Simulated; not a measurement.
# BaO (Fm-3m): single point with PBE

Aim: the single point of BaO with PBE.

All numbers are computed with an electronic-structure code; they aren't measurements. Logs are shortened: lines on timing, memory, paths and dates and some standing lists are left out, and cuts for length are marked.

## 1. The crystal as given

The structure is cubic, space group Fm-3m (No. 225). The conventional cell has a = 5.500 Å, b = 5.500 Å, c = 5.500 Å, α = 90.00°, β = 90.00°, γ = 90.00°. Ba (site symmetry m-3m) has 6 O at 2.75 Å as nearest neighbours. O (site symmetry m-3m) has 6 Ba at 2.75 Å as nearest neighbours.

## 2. Single point, PBE

Contents of input.yaml:

```yaml
crystal:
  lattice:
    - [0.0, 2.75, 2.75]
    - [2.75, 0.0, 2.75]
    - [2.75, 2.75, 0.0]
  atoms:
    - { symbol: Ba, position: [0.0, 0.0, 0.0] }
    - { symbol: O, position: [0.5, 0.5, 0.5] }
kpoints:
  mp_grid: { grid: [5, 5, 5] }
scf:
  occupations: { method: fermi_dirac, width: 0.04 }
hamiltonian:
  xc: pbe
  pseudopotentials: { kind: all_electron, lapw: { basis_error: 0.002 } }
output:
  forces: true
  stress: true
  eigenvalues: true
```

Potentials or basis: all-electron LAPW, scalar-relativistic.

Run with:

```
$ dft run input.yaml --threads 1 --pin off --max-ram 3072MiB --backend cpu --events-out ev --progress --plain --runs-dir out
```

The program printed:

```text
Warning: RAYON_NUM_THREADS=1 ignored (pool sized by the plan → 1); use --threads N
LAPW: plane waves up to 6.898 Å⁻¹, error target 2.0e-3 eV per atom; small_component_spin mean_spin; O in spheres of 1.302 Å, 6 of its electrons in bands, Dirac shells []; Ba in spheres of 1.448 Å, 28 of its electrons in bands, Dirac shells [] (how accurate: hamiltonian.pseudopotentials.lapw.basis_error, Limitations)
Engine: dft, aarch64-unknown-linux-gnu
Pseudopotentials: kind: all_electron
Pseudopotential: Ba, LAPW, valence charge 28, lapw/all_electron/scalar/gaussian/Ba, Koelling and Harmon's equation, gaussian nucleus
Pseudopotential: O, LAPW, valence charge 6, lapw/all_electron/scalar/gaussian/O, Koelling and Harmon's equation, gaussian nucleus
Functional definition: PBE
  parameter kappa = 0.804
  parameter beta = 0.06672455060314922
  exchange = pbe_x(kappa = kappa, mu = beta*pi^2/3)
  correlation = pbe_c(beta = beta)
Crystal: 2 atoms, lattice volume = 41.594 Å³
Basis set: ecut = 181.2897069159983 eV, 259 PW (Γ), exchange–correlation at level 2
Bands: 21, of which v1, the nominal top of the filled ones, is band 17 counted from 1 (16 counted from 0)
Symmetry: 48 space group operations
Space group: Fm-3m (ITA 225), of the structure as read, at distance tolerance 3.5e-5 Å
k-points: 10 of 125
Non-local potential: Ba, projectors of the file, none
Non-local potential: O, projectors of the file, none
Initial density: superposition of atomic densities (chi_scale 0.1, normalization cell, long waves kept (reshape's long-wave potential 0.00 eV rms))
Initial wavefunctions: plane waves of lowest kinetic energy (no species holds an atomic orbital)
Functional: x = pbe(κ = 0.804, μ = 0.2195149727645171), c = pbe(β = 0.06672455060314922)
iter 1 solved again at ethr=8.70e-3 eV; its pass at ethr=1.00e-1 eV (dr2=2.96e0 eV) is discarded
SCF iter   1: F=—  HF=-223425.711189 eV  |F-HF|=—  |Δ(HF+E_count)|=         —  Δρ=6.35e-2  dr2=2.96e0  ethr=8.70e-3  ⟨swp⟩=2.1  Hψ=1421  notcnv=0
preconditioner: auto → none  [insulator: Δε(μ)=5.279 eV  Ē_g=16.746 eV  σ=0.040 eV  W_gap=1.00  n_scr=14 (ndim 8)  ℏωp=23.0 eV  f_vac=0.000  D(μ)=0.00/eV (n_scr^D=0)  ε∞_Penn≈2.9]
SCF iter   2: F=—  HF=-223425.431417 eV  |F-HF|=—  |Δ(HF+E_count)|=   2.80e-1  Δρ=5.00e-2  dr2=1.80e0  ethr=8.70e-3  ⟨swp⟩=3.1  Hψ=740  notcnv=0
SCF iter   3: F=—  HF=-223423.246790 eV  |F-HF|=—  |Δ(HF+E_count)|=    2.18e0  Δρ=1.69e-2  dr2=2.08e-1  ethr=5.30e-3  ⟨swp⟩=3.0  Hψ=729  notcnv=0
SCF iter   4: F=—  HF=-223423.299809 eV  |F-HF|=—  |Δ(HF+E_count)|=         —  Δρ=8.78e-3  dr2=5.49e-2  ethr=6.11e-4  ⟨swp⟩=3.0  Hψ=760  notcnv=0
the basis was enlarged: its passes take 96.5 KiB over the memory plan, 1 of 1 planned eigensolver slots
SCF iter   5: F=—  HF=-223423.291874 eV  |F-HF|=—  |Δ(HF+E_count)|=   7.93e-3  Δρ=1.37e-2  dr2=1.45e-1  ethr=1.61e-4  ⟨swp⟩=3.0  Hψ=750  notcnv=0
iter 6 solved again at ethr=6.49e-6 eV; its pass at ethr=1.61e-4 eV (dr2=2.21e-3 eV) is discarded
SCF iter   6: F=—  HF=-223423.219752 eV  |F-HF|=—  |Δ(HF+E_count)|=   7.21e-2  Δρ=1.69e-3  dr2=2.21e-3  ethr=6.49e-6  ⟨swp⟩=2.0  Hψ=1161  notcnv=0
SCF iter   7: F=—  HF=-223423.218638 eV  |F-HF|=—  |Δ(HF+E_count)|=   1.11e-3  Δρ=6.25e-5  dr2=2.06e-6  ethr=6.49e-6  ⟨swp⟩=3.0  Hψ=695  notcnv=0
SCF iter   8: F=—  HF=-223423.218664 eV  |F-HF|=—  |Δ(HF+E_count)|=   2.65e-5  Δρ=2.89e-5  dr2=4.72e-7  ethr=6.05e-9  ⟨swp⟩=3.0  Hψ=731  notcnv=0
SCF iter   9: F=-223423.218666 eV  HF=-223423.218666 eV  |F-HF|=2.62e-10  |Δ(HF+E_count)|=   1.30e-6  Δρ=1.82e-6  dr2=1.05e-9  ethr=1.39e-9  ⟨swp⟩=3.0  Hψ=736  notcnv=0
SCF 1 converged in 9 iterations: F = -223423.218666 eV  dr2 = 1.05e-9
SCF converged after 9 iterations
Free energy (F): -223423.218666 eV
Harris-Foulkes:  -223423.218666 eV  (|F-HF|=2.62e-10)
Internal energy: -223423.218666 eV  (E = F + TS)
E sigma→0 (E₀):  -223423.218666 eV
Fermi energy:    12.711377 eV
--- Per-component energies (eV) ---
  E_band       = -2072.766186
  E_kinetic    = 237926.186348
  E_xc         = -5628.802720
  E_electrostatic = -455720.602294  (all electrons and nuclei)
  E_smearing   = -0.000000  (= −TS)
  E_closure    = 0.000000  (closes the sum)
  E_atoms      = -223411.303573  (free atoms, spherical and without spin; not in F)
  Σ components = -223423.218666   (vs F -223423.218666, Δ=0.00e0)
  Basis errors (estimates in eV, not in F): energy 7.1e-4 per atom: plane waves 6.6e-4 (3.6e-4 summed), levels above the bands 6.0e-67, relativity 8.1e-8, radial functions 4.8e-5, core shells 6.8e-9; eigenvalues (radial functions only) 2.3e-5; not estimated: angular momenta, meshes, grids; target (lapw.basis_error) 2.0e-3; muffin-tin radii O 1.302 Å, Ba 1.448 Å
--- Forces (eV/Å), atoms counted from 1 ---
  atom   1  Ba    -0.00000000     0.00000000    -0.00000000
  atom   2  O      0.00000000     0.00000000     0.00000000
  max |Σ_I F_I| component: 1.91e-30 eV/Å
--- Stress (GPa, compression-positive) ---
        3.036138       0.000000       0.000000
        0.000000       3.036138      -0.000000
        0.000000      -0.000000       3.036138
  P = ⅓ Tr σ = 3.0361 GPa (30.361 kbar)
--- Band table (eV; the first three rows and the last of 10) ---
  k-point 0: bands = ["-223.6283", "-160.7507", "-160.7507", "-160.7507", "-69.5423", "-69.5423", "-69.5423", "-69.5314", "-69.5314", "-14.1348", "-3.3948", "1.3908", "1.3908", "1.3908", "11.1731", "11.1731", "11.1731", "15.3746", "16.4164", "16.4164", "16.4164"]
  k-point 1: bands = ["-223.6283", "-160.7507", "-160.7507", "-160.7507", "-69.5422", "-69.5422", "-69.5422", "-69.5313", "-69.5313", "-14.0403", "-3.6629", "1.2989", "1.3468", "1.3468", "10.5128", "10.7584", "10.7584", "16.0314", "16.9369", "17.0792", "17.0792"]
  k-point 2: bands = ["-223.6283", "-160.7507", "-160.7507", "-160.7507", "-69.5422", "-69.5422", "-69.5422", "-69.5313", "-69.5313", "-13.8796", "-4.0995", "1.1667", "1.2781", "1.2781", "9.7392", "10.1996", "10.1996", "16.4787", "18.5635", "18.5635", "18.9923"]
  k-point 9: bands = ["-223.6283", "-160.7507", "-160.7507", "-160.7507", "-69.5422", "-69.5422", "-69.5421", "-69.5313", "-69.5313", "-13.7927", "-3.8538", "0.3917", "0.4747", "1.2701", "10.2864", "11.0707", "11.3601", "15.5085", "17.2930", "18.8503", "20.2447"]
```

Run time: 2.7 s. Hardware: 1 thread of Arm Neoverse V1, shared host; peak memory 0.22 GiB.

Results:

| Item | Value |
| --- | --- |
| Free energy | -223423.2187 eV |
| Pressure | 3.0 GPa |
| Band gap on the k mesh | 2.23 eV, indirect (least direct gap 2.43 eV) |

Caveat: spin-orbit coupling is left out, which moves the levels of the heavy elements; an odd mesh through Γ misses points on the zone boundary, where band edges often lie.
